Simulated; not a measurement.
The system is CoO.

```
Co O
1.0
     1.60222    0.92504    2.56647
    -1.60222    0.92504    2.56647
     0.00000   -1.85008    2.56647
Co O
1 1
Direct
  0.99898 0.99898 0.99898
  0.75102 0.75102 0.75102
```

Measurements of this composition are mostly on another form, of space group No. 225.

Base run:

| Quantity | Value |
| --- | --- |
| Program | unnamed code |
| Functional | LDA |
| Potentials or basis | all-electron LAPW, scalar-relativistic |
| Cutoff | 455 eV |
| Density cutoff | 1821 eV |
| Basis error allowed | 0.001 eV/atom |
| k mesh | 7 × 7 × 7 |
| Occupations | fermi-dirac, width 0.05 eV |
| Spin | collinear spin, ferromagnetic start |
| Starting moments | [2.0, 0.0] μB |

Its results: pressure -15.2 GPa; net moment 2.70 μB per cell; site moments Co +2.29; O +0.31 μB; largest force 0.198 eV/Å.

Q: After a change of settings the same cell gave: pressure -15.9 GPa; net moment 2.63 μB per cell; site moments Co +2.24; O +0.30 μB; largest force 0.188 eV/Å. Which change was it?
A. functional from LDA to PBEsol; k mesh from 7 × 7 × 7 to 10 × 10 × 10
B. k mesh from 7 × 7 × 7 to 10 × 10 × 10
C. functional from LDA to PBEsol

A: B.

Caveats: a cell with one magnetic atom can't hold antiferromagnetic order, which such compounds often take; the k mesh is thin for a metal, which can move the energy by tens of meV per atom (some runs).

Not every run made on this cell is shown here.

Time and hardware: 6 timed runs behind this (inputs of 2 atoms) took 17 to 75 s of wall time each (median 44 s), on 2 threads of various Arm Neoverse and Intel Xeon processors. For example: PBEsol band structure, 19 s; LDA band structure (2 runs), 17 to 40 s each; PBEsol single point, 47 s; LDA single point, 69 s. The times give a sense of scale, and aren't a controlled comparison. The hosts were shared with other jobs. The program was a development build.
